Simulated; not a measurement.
Property card for TaCo3

Method: DFT r2SCAN, scalar-relativistic, plane waves, PAW.

Settings: cutoff 500 eV, Γ-centred mesh 12×12×12 on the computed 4-atom cell, Gaussian smearing of 0.10 eV; collinear spin from starting moments -0.32 0.93 0.93 0.93 μB.

The structure is relaxed at this level of theory with its symmetry kept. Whether it is the stable form of this composition wasn't checked.

```cif
data_structure
_symmetry_space_group_name_H-M 'Pm-3m'
_symmetry_Int_Tables_number 221
_cell_length_a 3.6188
_cell_length_b 3.6188
_cell_length_c 3.6188
_cell_angle_alpha 90.000
_cell_angle_beta 90.000
_cell_angle_gamma 90.000
_cell_volume 47.39
loop_
_atom_site_label
_atom_site_type_symbol
_atom_site_symmetry_multiplicity
_atom_site_Wyckoff_symbol
_atom_site_fract_x
_atom_site_fract_y
_atom_site_fract_z
_atom_site_occupancy
Ta1 Ta 1 a 0.00000 0.00000 0.00000 1
Co1 Co 3 c 0.00000 0.50000 0.50000 1
```

```json
{
 "Space group": "Pm-3m (No. 221)",
 "Volume per atom": "11.85 Å³",
 "Formation energy from the elements' standard states (uncorrected)": "-0.098 eV/atom",
 "Generalised Kohn–Sham band gap": "none (metal)",
 "Density of states at the Fermi level": "2.63 states/eV per cell",
 "Löwdin character within 0.5 eV of the Fermi level": "Co 3d 89 %",
 "Bulk modulus": "251 GPa",
 "Its pressure derivative": "4.5",
 "Bader charges (e)": "Ta (1 in the cell) 1.26, Co (3 in the cell) -0.42",
 "Total moment": "1.84 μB per cell",
 "Site moments (μB; atoms counted from 1 over the whole cell)": "Ta (atom 1) -0.29, Co (atom 2) 0.85, Co (atom 3) 0.85, Co (atom 4) 0.85"
}
```

The state reached may not be the lowest one. Spin-orbit coupling is left out, which matters for the bands of heavy elements.

Only this magnetic start was tried.

Cost: 6 runs of about 12 core-minutes in all, on Arm Neoverse V1 (shared hosts).